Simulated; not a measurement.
Zn3In2O6 (R3m) from a database structure, relaxed with r2SCAN. The symmetry is R3m (No. 160, trigonal); a = 3.409 Å, c = 41.713 Å in the conventional setting, 12.72 Å³ an atom. Zn has 4 O at 1.94–2.05 Å; Zn has 4 O at 1.96–2.03 Å; Zn has 4 O at 1.97–2.04 Å; In has 6 O at 2.21–2.23 Å; In has 5 O at 1.97–2.20 Å; O has 3 Zn at 2.05 Å and 1 In at 2.17 Å; O has 4 Zn at 1.97–2.03 Å; O has 3 In at 1.97 Å (further sites aren't listed).

```yaml
crystal:
  lattice:
    - [1.70455, 0.98412, 13.90433]
    - [-1.70455, 0.98412, 13.90433]
    - [0.00000, -1.96824, 13.90433]
  atoms:
    - { symbol: Zn, position: [0.73768, 0.73768, 0.73768] }
    - { symbol: Zn, position: [0.26160, 0.26160, 0.26160] }
    - { symbol: Zn, position: [0.86889, 0.86889, 0.86889] }
    - { symbol: In, position: [0.99956, 0.99956, 0.99956] }
    - { symbol: In, position: [0.13686, 0.13686, 0.13686] }
    - { symbol: O, position: [0.08478, 0.08478, 0.08478] }
    - { symbol: O, position: [0.91608, 0.91608, 0.91608] }
    - { symbol: O, position: [0.80492, 0.80492, 0.80492] }
    - { symbol: O, position: [0.18965, 0.18965, 0.18965] }
    - { symbol: O, position: [0.69124, 0.69124, 0.69124] }
    - { symbol: O, position: [0.30870, 0.30870, 0.30870] }
```

The questions ask for values computed with an electronic-structure code on this geometry. Calculated for a static, non-magnetic cell.

Given (8×8×8 mesh): With PBE the gap is 0.70 eV and direct, at Γ.

(1) What does PBE+SOC give for the gap (8×8×8 mesh)?

(2) How does the gap change from PBE to r2SCAN (8×8×8)?

(3) How does the gap change from PBE to HSE06 (6×6×6)?

(4) How does the gap change from PBE to PBE0 (6×6×6)?

(5) Relaxed again with PBEsol, is the cell stable at the zone centre, and where do its optical modes lie?

(6) What do these levels agree on?

## Answers

(1) With PBE+SOC the gap is 0.68 eV and direct, at Γ. The gap differs by -0.02 eV from PBE's.

(2) r2SCAN gives a direct gap of 1.08 eV at Γ. The gap differs by +0.39 eV from PBE's.

(3) HSE06 gives a direct gap of 2.23 eV at Γ. The gap differs by +1.53 eV from PBE's.

(4) The PBE0 gap is direct at Γ: 2.91 eV. The gap differs by +2.21 eV from PBE's.

(5) All optical modes at Γ are real, from 52 to 700 cm⁻¹ without the longitudinal term; this says nothing of other wave vectors. With the long-range field the highest mode reaches 722 cm⁻¹. By the program's warning the force constants, and with them frequencies and ε⁰, aren't converged on this mesh.

(6) r2SCAN covers 25 % of the step from PBE to HSE06. Spin-orbit coupling moves PBE's least or direct gap by up to 0.017 eV, so it can be left out where a tenth of an eV counts. Among these functionals the gap stays direct.

Only the levels marked +SOC include spin-orbit coupling.

For a response run the program warns that the ground state's bands aren't all converged, so ε∞ carries an extra error.

Time and hardware: 9 timed runs behind this needed 14 s to 5 min of wall time each (median 29 s), on one NVIDIA H100 GPU, with 2 threads of AMD EPYC 7R13 (Zen 3). Among them: PBE band structure, 15 s; PBEsol relaxation, 24 s; r2SCAN relaxation, 29 s; r2SCAN single point, 30 s; PBE0 single point, 4.3 min; HSE06 single point, 5 min. Each time covers all that its run computed. The hosts were shared with other jobs. The program was a development build.
